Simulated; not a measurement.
Crystal: YbB6.

```
CELL_PARAMETERS angstrom
4.14440 0.00000 0.00000
0.00000 4.14440 0.00000
0.00000 0.00000 4.14440
ATOMIC_POSITIONS crystal
Yb 0.00000 0.00000 0.00000
B 0.50000 0.50000 0.79300
B 0.50000 0.50000 0.20700
B 0.50000 0.79300 0.50000
B 0.79300 0.50000 0.50000
B 0.50000 0.20700 0.50000
B 0.20700 0.50000 0.50000
```

```yaml
Program: an electronic-structure code
Task: relaxation of cell and atoms
Functional: r2SCAN
Potentials_or_basis: built-in PAW
Cutoff: "500 eV (not typed: the program's choice for these potentials)"
k_mesh: 7 × 7 × 7
Occupations: fermi-dirac, width 0.05 eV
Spin: collinear spin, ferromagnetic start
Starting_moments: "[1.0, 0.0, 0.0, 0.0, 0.0, 0.0, 0.0] μB"
```

At the start: volume 10.17 Å³/atom.

**Question.** Where does the relaxation end?

**Answer.** It ends after 5 steps and the volume is 9.92 Å³/atom (-2.4 %); space group Pm-3m (No. 221, to 0.05 Å); moment 0.00 μB per cell.

The path:
```csv
step,energy change (eV),largest force (eV/Å),volume (Å³)
1,0.0000,1.5730,71.18
2,-0.1127,0.7536,69.48
3,-0.1375,0.0076,69.20
4,-0.1379,0.0030,69.45
5,-0.1377,0.0027,69.45
```

Final structure:
```xyz
7
Lattice="4.1104 0.0000 0.0000 0.0000 4.1104 0.0000 0.0000 0.0000 4.1104" Properties=species:S:1:pos:R:3 pbc="T T T"
Yb    0.0000    0.0000    0.0000
B     2.0552    2.0552    3.2860
B     2.0552    2.0552    0.8245
B     2.0552    3.2860    2.0552
B     3.2860    2.0552    2.0552
B     2.0552    0.8245    2.0552
B     0.8245    2.0552    2.0552
```

Caveat: the magnetic or orbital state may not be the lowest; the plane-wave basis is chosen anew once the cell has moved, so the energies of steps on either side of that aren't comparable; without U or exact exchange the f levels are misplaced, which can shift volumes; the PAW data sets come from PBE, with cores solved anew for the run's functional, which leaves a small shift of forces and pressure; the starting moments weren't kept.

Cost: the r2SCAN cell relaxation behind this (7 atoms in its input) needed 27 s of wall time on 4 threads of Arm Neoverse V2, with a peak memory of 0.6 GiB. Launch command: `dft run input.yaml --threads 4 --pin off --max-ram 11264MiB --backend cpu --events-out ev --progress --plain --runs-dir out`. The host was shared with other jobs. The program was a development build.
